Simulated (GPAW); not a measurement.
A run of GPAW 26.7.0 is set up as follows.

The input run.py:

```python
from ase import Atoms
from ase.filters import FrechetCellFilter
from ase.io import write
from ase.optimize import LBFGS
from gpaw import GPAW, PW, setup_paths

setup_paths.insert(0, '.')

atoms = Atoms(['Pt', 'S', 'S'],
              cell=[[3.5432, 0.0, 0.0],
                    [-1.7716, 3.0685012107, 0.0],
                    [0.0, 0.0, 5.0388]],
              scaled_positions=[[0.0, 0.0, 0.0],
                                [0.6666666667, 0.3333333333, 0.773],
                                [0.3333333333, 0.6666666667, 0.227]],
              pbc=True)

calc = GPAW(mode=PW(600),
            xc='PBEsol',
            kpts={'size': (9, 9, 5), 'gamma': True},
            occupations={'name': 'fermi-dirac', 'width': 0.05},
            nbands=26,
            convergence={'density': 1e-05, 'forces': 0.0001},
            maxiter=150,
            txt='gpaw.txt')
atoms.calc = calc
opt = LBFGS(FrechetCellFilter(atoms), trajectory='relax.traj', logfile='-')
done = opt.run(fmax=0.01, steps=60)
calc.write('gs.gpw')
write('result.traj', atoms)
print('Converged:', done)
print('Cell:', atoms.cell.cellpar().round(4))
print('Volume:', round(atoms.get_volume(), 4))
print(atoms.get_scaled_positions().round(5))
```

Potentials or basis: PAW data sets generated in the run's folder for this functional, pw.

Launch:

```bash
$ gpaw-setup -f PBEsol Pt S
$ OMP_NUM_THREADS=1 python run.py
```

(1) What does it give for the relaxed cell?

(2) What does it give for the space group after relaxing (to 0.05 Å)?

## Answers

(1) a = 3.572 Å, b = 3.572 Å, c = 4.732 Å, α = 90.00°, β = 90.00°, γ = 120.00°.

(2) P-3m1 (No. 164).

Caveat: the real-space grid changes only in steps as the cell moves.

Run time: the PBEsol cell relaxation behind this (3 atoms in its input) needed 13 min on one thread of Arm Neoverse V1. The host was shared with other jobs, which can slow a run.
